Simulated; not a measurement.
The system is BeBr2.

```xyz
6
Lattice="-2.7845 5.2025 2.7715 2.7845 -5.2025 2.7715 2.7845 5.2025 -2.7715" Properties=species:S:1:pos:R:3 pbc="T T T"
Br    1.5916    6.3992    0.0000
Br    1.1929   -1.1967    2.7715
Br    1.5916    4.0058    2.7715
Br    1.1929    1.1967    0.0000
Be    0.0000    0.0000    4.1573
Be    0.0000    0.0000    1.3858
```

* Program: an electronic-structure code
* Task: single point
* Functional: PBE
* Potentials or basis: built-in PAW
* Cutoff: 420 eV (not typed: the program's choice for these potentials)
* k mesh: 7 × 7 × 7
* Occupations: fermi-dirac, width 0.05 eV
* Spin: no spin polarisation

On this cell: pressure 1.4 GPa; largest force 0.064 eV/Å; band gap on the k mesh 5.34 eV, indirect (least direct gap 5.51 eV).

The same run follows on a disturbed copy (atoms moved at random, drawn with an rms of 0.05 Å):

```
Br Be
1.0
    -2.78450    5.20250    2.77150
     2.78450   -5.20250    2.77150
     2.78450    5.20250   -2.77150
Br Be
4 2
Direct
  0.61257 0.28043 0.89696
  0.37546 0.70495 0.09240
  0.88255 0.78418 0.67409
  0.10956 0.21235 0.33859
  0.75775 0.76371 0.00911
  0.25586 0.25936 0.00762
```

Question: What changes?

Answer: The energy moves by +5.0 meV/atom; pressure 1.0 GPa; largest force 0.441 eV/Å; band gap on the k mesh 5.26 eV, indirect (least direct gap 5.41 eV).

Forces on the atoms (eV/Å):
```
Br   0.180 -0.039  0.054
Br   0.087  0.115  0.162
Br   0.064  0.069  0.117
Br   0.003 -0.032  0.286
Be  -0.198 -0.113 -0.378
Be  -0.135 -0.001 -0.241
```

Stress tensor (GPa, compression positive):
```
1.10 0.05 0.29
0.05 1.08 0.06
0.29 0.06 0.81
```

Caveats: odd divisions of the mesh miss points on the zone boundary, where band edges often lie, so the gap on the mesh can be too wide.

A k mesh can miss the band edges.

Of two timed runs behind this (PBE single point; inputs of 6 atoms), the shorter needed 5.3 s of wall time and the longer 21 s, on 2 threads of AMD EPYC 7B13 (Zen 3). Launch command: `dft run input.yaml --threads 2 --pin off --max-ram 5120MiB --backend cpu --events-out ev --progress --plain --runs-dir out`. The hosts were shared, and the program was a development build.
